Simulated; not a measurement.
**All-electron card of ScBi**

```
Sc Bi
1.0
     0.00000    3.01210    3.01210
     3.01210    0.00000    3.01210
     3.01210    3.01210    0.00000
Sc Bi
1 1
Direct
  0.50000 0.50000 0.50000
  0.00000 0.00000 0.00000
```

Atom numbers follow the list: Sc1, Bi2.

Structure from Materials Project entry mp-570632 (possibly hypothetical), not relaxed further.

Spin–orbit coupling is left out, though it moves levels of the heavy atoms by tenths of an eV or more.

All numbers are computed: DFT, r2SCAN, all-electron LAPW, scalar-relativistic; DFT, r2SCAN, PAW with the program's default frozen-core files, scalar-relativistic.

For LAPW: a Γ-centred 10×10×10 k mesh, Fermi–Dirac smearing of 0.08 eV, basis error target 0.5 meV/atom, no spin polarisation. PAW takes a cutoff of 500 eV at this cell (files made with PBE, cores remade for this functional). The runs share mesh, smearing and spin set-up. Values come from LAPW unless marked.

- Pressure at this cell: -4.4 kbar
- Löwdin charges (with 0.06 e of the cell spilling out of the atomic basis, so their sizes and signs hang on that basis): Sc1 0.80, Bi2 -0.74 e
- Volume per atom: 27.33 Å³

Q: Predict this quantity. Density of states at the Fermi level (0.2 eV bin).

A: 0.25 states/eV per cell.

Q: Predict this quantity. Band gap.

A: none: bands cross the Fermi level, a metal.

Q: Predict this quantity. Bader charges (from the PAW run).

A: Sc1 +1.55, Bi2 -1.55 e.

Of two timed runs behind this (inputs of 2 atoms), the shorter took 19 s of wall time and the longer 24 s, on one thread (processor not recorded). The program was a development build.
